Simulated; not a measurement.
## From barrier to diffusion: B in PNO

Computed with DFT PBE, scalar-relativistic, plane waves, PAW. Settings: 420 eV cutoff, 2×2×2 k-mesh, shifted by half a step, Gaussian smearing of 0.02 eV, no spin polarisation.

Host crystal, relaxed:

```yaml
crystal:
  lattice:
    - [3.33328, -3.33782, -0.00222]
    - [3.33328, 3.33782, -0.00222]
    - [-3.08199, 0.00000, 3.52575]
  atoms:
    - { symbol: P, position: [0.73036, 0.01036, 0.00030] }
    - { symbol: P, position: [0.01036, 0.73036, 0.50030] }
    - { symbol: N, position: [0.74550, 0.38229, 0.25071] }
    - { symbol: N, position: [0.38229, 0.74550, 0.75071] }
    - { symbol: O, position: [0.88166, 0.99984, 0.74898] }
    - { symbol: O, position: [0.99984, 0.88166, 0.24898] }
```

In a supercell of 24 host sites with charge +1, interstitial B hops to an equivalent place, moving 2.37 Å. Climbing-image nudged elastic band at fixed cell; the order of the saddle wasn't checked, and the small cell leaves errors of about a tenth of an eV.

| image | path (Å) | E − E(0) (eV) |
| --- | --- | --- |
| 0 | 0.00 | 0.000 |
| 1 | 0.60 | 0.083 |
| 2 | 1.20 | 0.778 |
| 3 | 1.80 | 1.367 |
| 4 | 2.66 | 1.095 |
| 5 | 3.51 | 0.407 |
| 6 | 4.37 | 0.000 |

What are the barriers forward and back, and what attempt frequency does the shape suggest?

Forward 1.37 eV, back 1.37 eV, the ends being level. For a sinusoidal profile E_b sin²(πx/l), with the B atom alone moving, ν = (1/l)√(E_b/2m) = 1.0×10¹³ s⁻¹, within an order of magnitude of the customary 10¹³ s⁻¹; a true prefactor needs the vibrations at the minimum and at the saddle.

With ν = 10¹³ s⁻¹, give the forward jump rate along this one path, the wait 1/k for that jump, the diffusivity D ≈ l²k and the distance √(Dt) covered in an hour at 300, 600 and 1000 K, taking the host as solid throughout.

k = ν exp(−E_b/k_BT):
```json
{"T (K)": "300", "k (1/s)": "1.1×10⁻¹⁰", "wait (s)": "9.2×10⁹", "D (cm²/s)": "6.1×10⁻²⁶", "√(Dt) in 1 h (nm)": "1.5×10⁻⁴"}
{"T (K)": "600", "k (1/s)": "33", "wait (s)": "0.030", "D (cm²/s)": "1.9×10⁻¹⁴", "√(Dt) in 1 h (nm)": "82"}
{"T (K)": "1000", "k (1/s)": "1.3×10⁶", "wait (s)": "7.7×10⁻⁷", "D (cm²/s)": "7.3×10⁻¹⁰", "√(Dt) in 1 h (nm)": "1.6×10⁴"}
```

D = l²k holds for six equivalent jumps in three dimensions (z l²k/6) and is a scale otherwise. Long-range transport needs a connected net of such jumps, and traps slow it. D is that of an interstitial already there. An error of 0.1 eV in the barrier changes k by a factor of 48 at 300 K and 3.2 at 1000 K.

Cost: 1 run of about 38 core-minutes, on Intel Xeon Processor @ 2.50GHz (Skylake/Cascade Lake) (shared hosts).